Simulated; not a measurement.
Method: DFT PBE, scalar-relativistic, plane waves, PAW. All cells share a 420 eV cutoff and Γ-centred k meshes spaced at most 0.3 Å⁻¹ (0.19 for metals, 2π included).

These are static lattice energies at zero pressure. Only the structures computed here compete, so a lower one can exist. The k mesh leaves about 4 meV/atom of noise in metals. Spin–orbit coupling is left out. No run is spin-polarised.

23 distinct structures were compared, and only named types are asked about.

**Question.** Which is lower for Pt, the dhcp or the bcc structure, and by how much?

**Answer.** The dhcp structure, by 61 meV/atom. It takes 15.7 Å³/atom against 15.8.

**Question.** Which is lower for Pt, the hcp or the samarium (9R) structure, and by how much?

**Answer.** The samarium (9R) structure, by 17 meV/atom. It takes 15.7 Å³/atom against 15.8.

**Question.** Which is lower for Pt, the samarium (9R) or the fcc structure, and by how much?

**Answer.** The fcc structure, by 39 meV/atom. It takes 15.6 Å³/atom against 15.7.

Time and hardware: 63 of the runs behind this (PBE cell relaxation) needed 1.6 s to 21 min of wall time each (median 21 s), on 1 to 8 threads of various AMD EPYC, Arm Neoverse and Intel Xeon processors (where recorded). Some hosts were shared, so the times are rough. The program was a development build.
